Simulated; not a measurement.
## HgPt: what changed settings do

All trials start from this input:

```yaml
crystal:
  lattice:
    - [2.971, 0.0, 0.0]
    - [0.0, 2.971, 0.0]
    - [0.0, 0.0, 3.825]
  atoms:
    - { symbol: Hg, position: [0.0, 0.0, 0.0] }
    - { symbol: Pt, position: [0.5, 0.5, 0.5] }
basis:
  ecutwfc: 420
kpoints:
  mp_grid: { grid: [6, 6, 4] }
hamiltonian:
  xc: pbe
scf:
  occupations: { method: gaussian, width: 0.1 }
output:
  forces: true
  stress: true
  eigenvalues: true
```

Command:

```bash
dft run input.yaml --threads 1 --pin off --max-ram 1331MiB --backend cpu --events-out ev --progress --plain --runs-dir out
```

The run converges in 6 SCF iterations on 30 irreducible k-points: pressure 11.90 GPa, no gap.

Settings here are deliberately varied, not converged. Each trial's input is given as a difference from the reference's; energies are extrapolated to zero smearing where there is one, and pressure is positive in compression. Charged cells sit in a uniform background, and their pressures hang on that convention.

Trial 1:

```diff
 basis:
-  ecutwfc: 420
+  ecutrho_ratio: 6
 kpoints:
-  mp_grid: { grid: [6, 6, 4] }
+  mp_grid: { grid: [1, 1, 1] }
 hamiltonian:
+  pseudopotentials: { kind: nc }
 scf:
-  occupations: { method: gaussian, width: 0.1 }
+  occupations: { method: gaussian }
+  lower_state_search: "off"
+  convergence: { dr2_threshold: "1e-5 eV" }
+  max_iter: 51
```

The run converges in 11 SCF iterations on 1 irreducible k-point: at 1143 eV, the cutoff that these potentials take when none is typed, pressure 33.78 GPa. It warns that the SCF threshold is loose for the forces; that the SCF threshold is loose for the stress.

Trial 2 (atoms moved):

```diff
 crystal:
   atoms:
-    - { symbol: Hg, position: [0.0, 0.0, 0.0] }
-    - { symbol: Pt, position: [0.5, 0.5, 0.5] }
+    - { symbol: Hg, position: [-0.011264903, -0.0131762347, 0.0205662373] }
+    - { symbol: Pt, position: [0.5064570153, 0.5110653225, 0.488656667] }
 basis:
-  ecutwfc: 420
+  ecutwfc: 280
 hamiltonian:
+  dispersion: d3bjatm
 output:
-  eigenvalues: true
+  eigenvalues: false
```

The run converges in 7 SCF iterations on 76 irreducible k-points: pressure 9.40 GPa, largest force 1.516 eV/Å. It warns that the cutoff lies under the recommended one, 420 eV for these potentials.

Trial 3 (strained):

```diff
 crystal:
   lattice:
-    - [2.971, 0.0, 0.0]
-    - [0.0, 2.971, 0.0]
-    - [0.0, 0.0, 3.825]
+    - [2.8266019909, 0.0689161996, -0.0591843219]
+    - [0.0689161996, 3.0477460798, -0.1731327103]
+    - [-0.0761965773, -0.2228988949, 3.9381503891]
 basis:
-  ecutwfc: 420
+  ecutwfc: "13 Ha"
 kpoints:
-  mp_grid: { grid: [6, 6, 4] }
+  mp_grid: { grid: [2, 2, 1] }
 hamiltonian:
-  xc: pbe
+  xc: pbesol
 scf:
-  occupations: { method: gaussian, width: 0.1 }
+  occupations: { method: gaussian, width: "0.02 Ry" }
+  lower_state_search: "off"
+  max_iter: 30
+  convergence: { dr2_threshold: "1e-9 eV" }
 output:
+  populations: true
+magnetization:
+  spin_polarized: true
+  initial_magnetization: 5.0
+  spin_locking: { lock_magnetization: hard }
```

The run converges in 10 SCF iterations on 4 irreducible k-points: pressure 71.13 GPa, no gap, cell moment 5.00 μB. It warns that the cutoff lies under the recommended one, 420 eV for these potentials; that the SCF threshold is loose for the stress.

Trial 4 (origin moved):

```diff
 crystal:
   atoms:
-    - { symbol: Hg, position: [0.0, 0.0, 0.0] }
-    - { symbol: Pt, position: [0.5, 0.5, 0.5] }
+    - { symbol: Hg, position: [0.221, 0.915, 0.285] }
+    - { symbol: Pt, position: [0.721, 1.415, 0.785] }
 hamiltonian:
-  xc: pbe
+  xc: lda
 scf:
+  max_iter: 30
+  convergence: { dr2_threshold: "1e-5 eV" }
 output:
-  stress: true
+  stress: false
```

The run converges in 6 SCF iterations on 30 irreducible k-points: no gap. It warns that the SCF threshold is loose for the forces.

Trial 5:

```diff
 basis:
-  ecutwfc: 420
+  ecutwfc: "19 Ha"
 hamiltonian:
+  pseudopotentials: { kind: paw, source: dft }
```

The run converges in 6 SCF iterations on 30 irreducible k-points: pressure 11.93 GPa, no gap. It warns that the cutoff lies under the recommended one, 690 eV for these potentials.

Trial 6:

```diff
+total_charge: 0.5
 kpoints:
-  mp_grid: { grid: [6, 6, 4] }
+  mp_grid: { grid: [4, 4, 4], shift: [0.25, 0.25, 0.25] }
```

The run converges in 8 SCF iterations on 40 irreducible k-points: pressure 7.94 GPa (with the neutralising background of the charged cell), no gap. It warns that the mesh lowers the symmetry.

Trial 7:

```diff
 hamiltonian:
-  xc: pbe
+  xc: pbesol
 scf:
-  occupations: { method: gaussian, width: 0.1 }
+  occupations: { method: cold }
```

The run converges in 6 SCF iterations on 30 irreducible k-points: pressure 2.92 GPa, no gap.

Trial 8:

```diff
 basis:
+  ecutrho_ratio: 10
+  precision: f64
 hamiltonian:
-  xc: pbe
+  xc: pbesol
```

The run converges in 6 SCF iterations on 30 irreducible k-points: pressure 2.95 GPa, no gap.

Trial 9:

```diff
 crystal:
   atoms:
-    - { symbol: Pt, position: [0.5, 0.5, 0.5] }
+    - { symbol: Pt, position: [0.5, 0.5, 0.5], spin: 1.0 }
 hamiltonian:
-  xc: pbe
+  xc: pbesol
 scf:
+  lower_state_search: "off"
 output:
+  populations: true
+magnetization:
+  spin_polarized: true
```

The run converges in 14 SCF iterations on 30 irreducible k-points: pressure 2.95 GPa, no gap, cell moment 0.00 μB. It warns that the starting moments were lost.

Wall time of the runs with 2 atoms in the input: LDA single point, 3.2 s; PBE single point (4 runs), 2.2 to 6.6 s each; PBEsol single point (4 runs), 4.1 to 13 s each; PBE+D3(BJ)+ATM single point, 6.7 s. They ran on one thread of Intel Xeon Platinum 8259CL (Skylake/Cascade Lake), where recorded. This isn't a like-for-like benchmark. Some hosts were shared with other jobs. The program was a development build.
